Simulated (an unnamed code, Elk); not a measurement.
# Response of KCl to small distortions

```
K Cl
1.0
     0.00000    3.15610    3.15610
     3.15610    0.00000    3.15610
     3.15610    3.15610    0.00000
K Cl
1 1
Direct
  0.00000 0.00000 0.00000
  0.50000 0.50000 0.50000
```

Atoms are numbered in the order listed.

Conventional cell: a = 6.312 Å, b = 6.312 Å, c = 6.312 Å, α = 90.00°, β = 90.00°, γ = 90.00°. K (atom 1) is surrounded by 6 Cl at 3.16 Å. Around Cl (atom 2) lie 6 K at 3.16 Å.

The cell is a measured one (Crystallography Open Database entry 9003114); the temperature and pressure of the measurement aren't taken into account, and nothing was relaxed.

All numbers below come from DFT, PBE, all-electron APW+lo, Dirac cores, scalar-relativistic bands in Elk 11.2.3 with local patches.

Numerical set-up: a Γ-centred 7×7×7 k mesh, Fermi–Dirac smearing of 0.0272 eV, R·Kmax = 8 on the mean sphere radius, lmax = 10, no spin polarisation; local orbitals for empty d or f shells were added to the species files; the unnamed code's LAPW agrees with Elk's plain run of this crystal within 0.15 eV in the gap (where the two part, Elk's levels and gaps are left out).

Semilocal functionals give too small gaps.

x, y and z are the Cartesian axes of the cell as listed; fractional coordinates follow a strain, and an engineering shear is twice the off-diagonal strain component.

Vzz stands for the principal value of largest size of the field-gradient tensor, whatever its axis.

Problem. One change gave: Vzz in 10²¹ V/m²: K1 0 → -0.35 (η = 0.00), Cl2 0 → 0.43 (η = 0.00); gap on the k mesh 5.18 → 5.14 eV. Which change was it?
A. equal xy, yz and zx engineering shear strains of +2 %
B. equal xy, yz and zx engineering shear strains of -2 %
C. atom 1 (K) moved by (0.1000, 0.0000, 0.0000) Å
D. equal xy, yz and zx engineering shear strains of -1 %
E. equal xy, yz and zx engineering shear strains of -3 %
F. equal xy, yz and zx engineering shear strains of +3 %

Solution. F. For atom 1 (K) moved by (0.1000, 0.0000, 0.0000) Å: Vzz in 10²¹ V/m²: K1 0 → -0.07 (η = 0.00), Cl2 0 → -0.07 (η = 0.00); gap on the k mesh 5.18 → 5.19 eV. For equal xy, yz and zx engineering shear strains of -3 %: Vzz in 10²¹ V/m²: K1 0 → 0.33 (η = 0.00), Cl2 0 → -0.38 (η = 0.00); gap on the k mesh 5.18 → 5.12 eV. For equal xy, yz and zx engineering shear strains of -1 %: Vzz in 10²¹ V/m²: K1 0 → 0.11 (η = 0.00), Cl2 0 → -0.13 (η = 0.00); gap on the k mesh 5.18 → 5.16 eV. For equal xy, yz and zx engineering shear strains of +2 %: Vzz in 10²¹ V/m²: K1 0 → -0.23 (η = 0.00), Cl2 0 → 0.28 (η = 0.00); gap on the k mesh 5.18 → 5.16 eV. For equal xy, yz and zx engineering shear strains of -2 %: Vzz in 10²¹ V/m²: K1 0 → 0.22 (η = 0.00), Cl2 0 → -0.26 (η = 0.00); gap on the k mesh 5.18 → 5.14 eV.

Wall times with 2 atoms in the input: unnamed code, 11 s, on one thread. The hosts were shared with other jobs. The unnamed code was a development build.
